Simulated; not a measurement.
# Sn2Ir: the effect of functional

The system is Sn2Ir.

```xyz
3
Lattice="0.0000 3.1477 3.1477 3.1477 0.0000 3.1477 3.1477 3.1477 0.0000" Properties=species:S:1:pos:R:3 pbc="T T T"
Ir    0.0000    0.0000    0.0000
Sn    4.7216    4.7216    4.7216
Sn    1.5739    1.5739    1.5739
```

The cell isn't the ideal one: volume scaled by 0.98.

Alike in all runs:

- Program: an electronic-structure code
- Task: single point
- Potentials or basis: all-electron LAPW, scalar-relativistic
- Cutoff: 257 eV (chosen from the basis error)
- Basis error allowed: 0.002 eV/atom
- k mesh: 7 × 7 × 7
- Occupations: fermi-dirac, width 0.05 eV
- Spin: no spin polarisation

Q: One run gave: pressure 3.0 GPa. Which functional did it use?
A. LDA
B. PBEsol
C. r2SCAN

A: B.

| functional | pressure (GPa) |
| --- | --- |
| LDA | 0.1 |
| PBEsol | 3.0 |
| r2SCAN | 4.6 |

Wall times with 3 atoms in the input: LDA single point, 7.4 s; PBEsol single point, 8 s; r2SCAN single point, 10 s. They ran on 2 threads of Arm Neoverse V2. Each time covers all that its run computed. The hosts were shared, and the program was a development build.
